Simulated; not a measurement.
ZnIn₂Te₄: reading a single point

```
In Zn Te
1.0
     0.00000    6.08185    0.00000
     6.08185    0.00000    0.00000
     3.04093    3.04093   -6.07987
In Zn Te
2 1 4
Direct
  0.50000 0.50000 0.00000
  0.75000 0.25000 0.50000
  0.00000 0.00000 0.00000
  0.37500 0.37500 0.75000
  0.62500 0.12500 0.25000
  0.87500 0.87500 0.75000
  0.12500 0.62500 0.25000
```

Level: r2SCAN, no spin polarisation; 500 eV; 5×5×5 Γ-centred mesh; gaussian occupations (width 0.0588 eV); the program, fixed geometry.

(1) Which atom feels the largest force, and which way?

(2) Which orbitals make up the band edges?

(3) Is there a gap, and of what kind?

(4) How is the charge shared?

Origin: a database entry at a rescaled volume. Caveats: no spin-orbit coupling, which can shift this gap by tenths of an eV; atoms or cell far from equilibrium.

Run time, from a saved density: 2.7 min on 1 thread of Intel(R) Xeon(R) 6975P-C (Granite Rapids) (shared host), peak memory 1.4 GiB. The time holds forces, stress, Bader, DOS, bands, ELF.

Results:

(1) The largest is on Te7 (and as large on other atoms): 1.91 eV/Å, components (1.87, 0.25, -0.33). It makes 126° with the line to a nearest neighbour, In1 at 2.63 Å.

(2) Within 0.7 eV of the edges, the states project mainly on Te p (93 %) below the gap and on In s (25 %), Te p (24 %) and Zn s (16 %) above it.

(3) The gap is 1.77 eV, direct at the points sampled. A semilocal functional usually gives too small a gap.

(4) Bader charges in e: Zn +0.60, In +0.83, Te -0.57. In the mean In gives up most and Te takes most.
